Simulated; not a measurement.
## InAs (F-43m), clamped-ion strain scan

These are results of DFT r2SCAN, scalar-relativistic, plane waves, PAW, not measurements. Cutoff 500 eV, Γ-centred 10×10×10 k-points, Gaussian smearing of 0.03 eV. No spin polarisation. Energies are free energies at this smearing, counted from the undisturbed cell; pressure is positive in compression.

Zero of the scan (as given, not relaxed at this level; it stands at 1.9 GPa):

```xyz
2
Lattice="0.0000 3.0240 3.0240 3.0240 0.0000 3.0240 3.0240 3.0240 0.0000" Properties=species:S:1:pos:R:3 pbc="T T T"
In    0.0000    0.0000    0.0000
As    4.5360    4.5360    4.5360
```

The cell is strained by ε times the Voigt pattern (1, -1, 0, 0, 0, 0) (xx, yy, zz, yz, xz, xy; engineering shear) with fractional coordinates fixed.

Task: Over the sampled range (-0.0200 to 0.0175), is the undisturbed cell the lowest point?

Result: Yes, every other sampled point lies higher (or within rounding).

Task: Does the gap on the k-mesh survive along the scan?

Result: It is 0.25 eV in the undisturbed cell and stays between 0.15 and 0.25 eV.

The scan:

```
      ε  ΔE (meV/atom)
-0.0200            2.7
-0.0100            0.7
 0.0000            0.0
 0.0025            0.0
 0.0050            0.2
 0.0075            0.4
 0.0125            1.0
 0.0150            1.5
 0.0175            2.1
```

Time and hardware: 7 of the runs behind this (r2SCAN single point; inputs of 2 atoms) took 10 to 14 s of wall time each (median 11 s), on one thread of AMD EPYC 9R45 (Zen 5) or Intel Xeon Platinum 8259CL (Skylake/Cascade Lake). Launch command: `dft run input.yaml --threads 1 --pin off --max-ram 2560MiB --backend cpu --events-out ev --progress --plain --runs-dir out`. The hosts were shared, and the program was a development build.
